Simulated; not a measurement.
**SiO2: random displacements**

These are results of an electronic-structure code, DFT PBE+D3(BJ), scalar-relativistic, plane waves, PAW, not measurements. Settings: plane waves to 420 eV, k-mesh 6×6×4 (Γ-centred), Gaussian smearing 0.05 eV. No spin polarisation. Energies are free energies at this smearing, counted from the undisturbed cell; pressure is positive in compression.

The starting cell (relaxed at this level):

```
CELL_PARAMETERS angstrom
4.91528 0.00000 0.00000
-2.45764 4.25676 0.00000
0.00000 0.00000 5.42209
ATOMIC_POSITIONS crystal
Si 0.46612 0.00000 0.66667
Si 0.00000 0.46612 0.33333
Si 0.53388 0.53388 0.00000
O 0.27398 0.41015 0.22023
O 0.58985 0.86384 0.88690
O 0.13616 0.72602 0.55356
O 0.41015 0.27398 0.77977
O 0.86384 0.58985 0.11310
O 0.72602 0.13616 0.44644
```

The atoms are displaced (Å, in the unstrained cell):

| atom | ux | uy | uz |
| --- | --- | --- | --- |
| Si1 | 0.266 | -0.361 | -0.324 |
| Si2 | -0.173 | -0.060 | 0.231 |
| Si3 | 0.052 | 0.277 | -0.025 |
| O4 | -0.382 | -0.191 | 0.328 |
| O5 | 0.049 | 0.518 | 0.172 |
| O6 | 0.021 | -0.188 | 0.025 |
| O7 | 0.174 | 0.103 | 0.227 |
| O8 | -0.047 | -0.059 | -0.264 |
| O9 | 0.040 | -0.039 | -0.370 |

Strain (Voigt, engineering shear): (0.0084, -0.0071, 0.0069, 0.0037, 0.0271, 0.0057).

(1) What are the energy change, the stress and the forces?

## Answers

(1) ΔE = 1599.8 meV/atom; stress (xx, yy, zz, yz, xz, xy; compression positive) (38.83, 29.89, -0.50, 16.17, 1.42, 9.36) GPa; gap on the mesh 1.04 eV.
```
atom Fx (eV/Å) Fy Fz
 Si1       0.43    4.25    4.62
 Si2      -6.20    6.26  -10.18
 Si3      -6.90   -0.44   -1.45
  O4      15.35    0.86   -7.17
  O5      -0.09   -4.86   -3.56
  O6      -0.09    9.13    9.47
  O7      -2.68   -0.82   -4.25
  O8       8.55    1.33    7.86
  O9      -8.36  -15.71    4.65
```

Cost: 1 run of about 0.27 core-minutes, on Intel Xeon Platinum 8488C (Sapphire Rapids) (shared hosts).